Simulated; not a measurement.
# MnHg under strain

The calculation used DFT PBEsol, scalar-relativistic, plane waves, PAW. Run with 420 eV cutoff, 14×14×14 k-mesh, Gaussian smearing of 0.10 eV, collinear spin.

Reference structure (relaxed):

```yaml
crystal:
  lattice:
    - [3.23942, 0.00000, 0.00000]
    - [0.00000, 3.23942, 0.00000]
    - [0.00000, 0.00000, 3.23942]
  atoms:
    - { symbol: Mn, position: [0.50000, 0.50000, 0.50000] }
    - { symbol: Hg, position: [0.00000, 0.00000, 0.00000] }
```

Deformation: c alone is stretched, the rest of the cell is held and the atoms relax, all within the symmetry that the strain leaves. Energies are extrapolated to zero smearing. On this cell's mesh the reference holds a stress of up to 0.12 GPa.

Spin-orbit coupling is left out, which matters for the bands and energies of heavy elements.

```tsv
strain (%)	ΔE (meV/atom)	a (Å)	b (Å)	c (Å)	moment (μB/cell)
-4.5	11.5	3.239	3.239	3.094	3.58
-3.0	4.9	3.239	3.239	3.142	3.61
-1.5	1.2	3.239	3.239	3.191	3.65
+0.0	0.0	3.239	3.239	3.239	3.71
+1.5	0.7	3.239	3.239	3.288	3.77
+3.0	3.0	3.239	3.239	3.337	3.83
+4.5	6.8	3.239	3.239	3.385	3.87
```

Question: What stiffness (1/V) d²E/dε² at zero strain does a cubic fit over all points give?

Answer: A cubic fit gives (1/V) d²E/dε² = 85 GPa at zero strain (the elastic constant along c at held a and b).

Timing: 7 of the runs behind this (PBEsol single point; inputs of 2 atoms) took 20 to 23 s of wall time each (median 22 s), on one thread (processor not recorded). The program was a development build.
